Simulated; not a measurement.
Ge2Mo under changes of volume

One of the cells (15.041 Å³/atom); the others are scaled copies at fixed shape and fractional positions:

```
Mo Ge
1.0
    -1.66010    1.66010    4.09319
     1.66010   -1.66010    4.09319
     1.66010    1.66010   -4.09319
Mo Ge
1 2
Direct
  0.00000 0.00000 0.00000
  0.33833 0.33833 0.00000
  0.66167 0.66167 0.00000
```

The cell comes from a database or a generator and needn't be the stable form of this composition.

```yaml
Program: an electronic-structure code
Functional: PBEsol
Potentials_or_basis: built-in PAW
Cutoff: "420 eV (not typed: the program's choice for these potentials)"
k_mesh: 11 × 11 × 11
Occupations: fermi-dirac, width 0.05 eV
Spin: no spin polarisation
```

```tsv
volume (Å³/atom)	energy over the lowest point (meV/atom)	pressure (GPa)	largest force (eV/Å)
14.138	20.40	10.0	0.260
14.439	6.14	5.4	0.189
14.740	0.00	1.3	0.123
15.041	1.10	-2.3	0.062
15.341	8.64	-5.6	0.004
15.642	?	?	?
15.943	40.29	-11.0	0.099
```

Q: What does the run at 15.642 Å³/atom give?

A: Energy over the lowest point 21.91 meV/atom; pressure -8.4 GPa; largest force 0.049 eV/Å.

Worked out: A Birch-Murnaghan fit of order 3 (a polynomial in V^(-2/3)) to the other rows has its minimum at 14.84 Å³/atom with B0 = V·E''(V) = 183 GPa and B' = 4.7 at fixed shape and positions, which overstates the stiffness. It gives 21.91 meV/atom at 15.642 Å³/atom, against the run's 21.91, and -dE/dV = -8.5 GPa, against -8.4.

Energies are extrapolated to zero smearing.

Caveats: the PAW data sets come from PBE, with cores solved anew for the run's functional, which leaves a small shift of forces and pressure.

Run times: 7 timed runs behind this (PBEsol single point; inputs of 3 atoms) took 4.3 to 7.1 s of wall time each (median 5 s), on one thread of Intel Xeon at 2.3 GHz. Launch command: `dft run input.yaml --threads 1 --pin off --max-ram 3584MiB --backend cpu --events-out ev --progress --plain --runs-dir out`. The hosts were shared, and the program was a development build.
